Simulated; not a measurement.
Runs of the program on CsPbBr3. It takes space group Pm-3m (No. 221, cubic). The conventional cell has a = 5.870 Å, b = 5.870 Å, c = 5.870 Å, α = 90.00°, β = 90.00°, γ = 90.00°. Around Pb (site symmetry m-3m) lie 6 Br at 2.94 Å. Cs (site symmetry m-3m) is surrounded by 12 Br at 4.15 Å. Br (site symmetry 4/mmm) is surrounded by 2 Pb at 2.94 Å. Measurements of this composition are mostly on another form, of space group No. 62.

| level | pressure (GPa) |
| --- | --- |
| r2SCAN | 0.7 |
| PBE | (a) |
| LDA | -1.2 |
| PBEsol | 0.0 |

Alike in all rows: task band structure; potentials or basis all-electron LAPW, scalar-relativistic; no spin polarisation; cell as given; k mesh 5 × 5 × 5; cutoff (eV) 188; smearing fermi-dirac 0.05 eV; basis error allowed 0.002 eV/atom.

Question: Estimate the missing entries.

Answer: (a) 1.4.

Not every run made on this cell is shown here.

Wall-clock times with 5 atoms in the input: LDA band structure, 15 s; PBE band structure, 15 s; PBEsol band structure, 15 s; r2SCAN band structure, 17 s. They ran on 4 threads of Arm Neoverse V2. This isn't a like-for-like benchmark. The hosts were shared, and the program was a development build.
